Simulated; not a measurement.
Runs of the program on NiO2. Symmetry: R-3m, No. 166, trigonal system. The conventional cell has a = 2.804 Å, b = 2.804 Å, c = 20.923 Å, α = 90.00°, β = 90.00°, γ = 120.00°. Ni (site symmetry -3m) is surrounded by 6 O at 1.88 Å. O (site symmetry 3m) is surrounded by 3 Ni at 1.88 Å. The cell comes from a database or a generator and needn't be the stable form of this composition.

```csv
task,level,k mesh,cutoff (eV),smearing,points for each segment of the path,gap on the mesh (eV),pressure (GPa),moment (μB),V0 of scaled cells (Å³/atom),B0 (GPa),largest force (eV/Å)
band structure,LDA,11 × 11 × 11,420,fermi-dirac 0.05 eV,14,1.19,-7.9,0.00,-,-,0.98
band structure,PBEsol,11 × 11 × 11,420,fermi-dirac 0.05 eV,14,1.25,-3.8,0.00,-,-,(c)
equation of state,r2SCAN,11 × 11 × 11,500,fermi-dirac 0.05 eV,-,-,-,-,15.31,140,-
band structure,PBE,11 × 11 × 11,420,fermi-dirac 0.05 eV,14,1.32,(d),0.00,-,-,0.03
phonons,PBE,10 × 10 × 10,420,gaussian 0.01 eV,-,1.35,-,0.00,-,-,-
band structure,r2SCAN,11 × 11 × 11,500,fermi-dirac 0.05 eV,14,(b),(a),0.00,-,-,0.47
equation of state,PBEsol,11 × 11 × 11,420,fermi-dirac 0.05 eV,-,-,-,-,15.36,135,-
```

Alike in all rows: potentials or basis built-in PAW; spin collinear, ferromagnetic start; cell as given.

Task: Estimate the missing entries.

Result: (a) -4.3; (b) 1.77; (c) 0.50; (d) 0.9.

Caveats: the starting moments weren't kept (some runs); the PAW data sets come from PBE, with cores solved anew for the run's functional, which leaves a small shift of forces and pressure (some runs); the magnetic or orbital state may not be the lowest (some runs); the cell was scaled at fixed shape and fractional positions, which overstates the stiffness of a crystal with free parameters, most of all of layers and chains (some runs); the PAW data sets were made with another functional, which shifts forces and pressure a little (some runs).

A k mesh can miss the band edges.

Wall time of the runs with 3 atoms in the input, where recorded: PBEsol band structure, 29 s; PBE band structure, 30 s; LDA band structure, 31 s; r2SCAN band structure, 81 s; PBEsol equation of state, 2.4 min; r2SCAN equation of state, 6 min. They ran on one thread of Intel Xeon at 2.3 GHz. Each time covers all that its run computed. The hosts were shared, so the times are rough. The program was a development build.
